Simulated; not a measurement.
# LuRu3B2

The computed numbers are results of r²SCAN, scalar-relativistic (no spin polarisation) in a plane-wave PAW code at 500 eV, Γ-centred 6×6×10 mesh, 0.05 eV Gaussian smearing; PAW files: the program's generated set soft_2.

```
CELL_PARAMETERS angstrom
5.43980 0.00000 0.00000
-2.71990 4.71100 0.00000
0.00000 0.00000 3.00807
ATOMIC_POSITIONS crystal
Lu 0.00000 0.00000 0.00000
B 0.33333 0.66667 0.00000
B 0.66667 0.33333 0.00000
Ru 0.50000 0.00000 0.50000
Ru 0.50000 0.50000 0.50000
Ru 0.00000 0.50000 0.50000
```

The chain of runs began from a cell as deposited in COD, expanded in volume.

Problem. Which orbitals carry the states at the Fermi level, and how many states are there?

Solution. Within 0.1 eV of it: Ru 4d 86 % (shares among the projected shells). The density of states at the Fermi level is about 3.4 states/eV per cell, averaged over 0.3 eV.

Density of states (tetrahedra, averaged over 0.3 eV; states/eV per cell of 6 atoms; energy in eV from the Fermi level; projections on Löwdin-orthogonalised atomic orbitals, summed over sites):

```csv
E,total,Ru 4d,Lu 4f,B 2p,Lu 5d,Ru 5s
-5.80,1.9,0.8,0.0,0.7,0.1,0.1
-5.50,3.5,1.7,0.0,1.1,0.1,0.2
-5.20,5.1,2.8,0.1,1.4,0.2,0.2
-4.90,4.6,2.4,0.5,1.2,0.1,0.1
-4.60,26.4,2.8,22.0,1.0,0.2,0.1
-4.30,27.3,3.1,22.5,1.1,0.2,0.1
-4.00,5.3,3.0,0.8,1.0,0.2,0.1
-3.70,6.8,4.5,0.3,1.2,0.4,0.1
-3.40,5.8,4.1,0.1,0.8,0.4,0.2
-3.10,4.0,2.7,0.1,0.6,0.3,0.1
-2.80,4.6,3.4,0.0,0.7,0.2,0.1
-2.50,5.0,3.7,0.0,0.7,0.3,0.1
-2.20,4.6,3.3,0.0,0.6,0.3,0.2
-1.90,3.1,2.1,0.0,0.3,0.3,0.2
-1.60,4.2,3.2,0.0,0.2,0.5,0.2
-1.30,6.5,5.2,0.0,0.3,0.6,0.2
-1.00,7.8,6.3,0.0,0.4,0.7,0.2
-0.70,6.0,4.8,0.0,0.4,0.5,0.1
-0.40,5.5,4.5,0.0,0.4,0.4,0.0
-0.10,3.9,3.3,0.0,0.3,0.2,0.0
0.20,3.4,2.8,0.0,0.2,0.2,0.0
0.50,2.2,1.4,0.0,0.2,0.5,0.0
0.80,1.3,0.7,0.0,0.2,0.3,0.0
1.10,1.4,0.6,0.0,0.1,0.5,0.0
1.40,2.5,1.2,0.0,0.3,0.7,0.1
1.70,2.7,1.5,0.0,0.4,0.6,0.1
2.00,2.0,1.0,0.0,0.4,0.4,0.1
2.30,2.6,1.4,0.0,0.4,0.5,0.0
2.60,3.1,1.5,0.0,0.5,0.8,0.1
2.90,3.8,1.8,0.0,0.7,1.0,0.2
3.20,4.4,1.9,0.0,1.0,1.1,0.1
3.50,4.2,1.6,0.0,1.0,1.1,0.1
3.80,2.6,0.8,0.0,0.7,0.8,0.0
4.10,1.4,0.3,0.0,0.4,0.6,0.0
4.40,2.1,0.3,0.0,0.5,0.9,0.0
4.70,0.9,0.1,0.0,0.2,0.5,0.0
5.00,1.8,0.2,0.0,0.4,0.8,0.0
```

With 79 valence electrons in the calculation's cell and no magnetic order, the bands, two electrons each, can't all be full or empty: band theory demands a metal. (Only strong correlation, outside this picture, could make a Mott insulator of it.)

These numbers lack spin–orbit coupling. Spin polarisation wasn't tried.

Run time: the r2SCAN single point behind this (6 atoms in its input) took 43 s (wall time) on 4 threads of Intel Xeon Platinum 8259CL (Skylake/Cascade Lake), with a peak memory of 0.95 GiB. Launch command: `dft run input.yaml --threads 4 --pin off --max-ram 8192MiB --backend cpu --events-out ev --progress --plain --runs-dir out`. The host was shared, and the program was a development build.
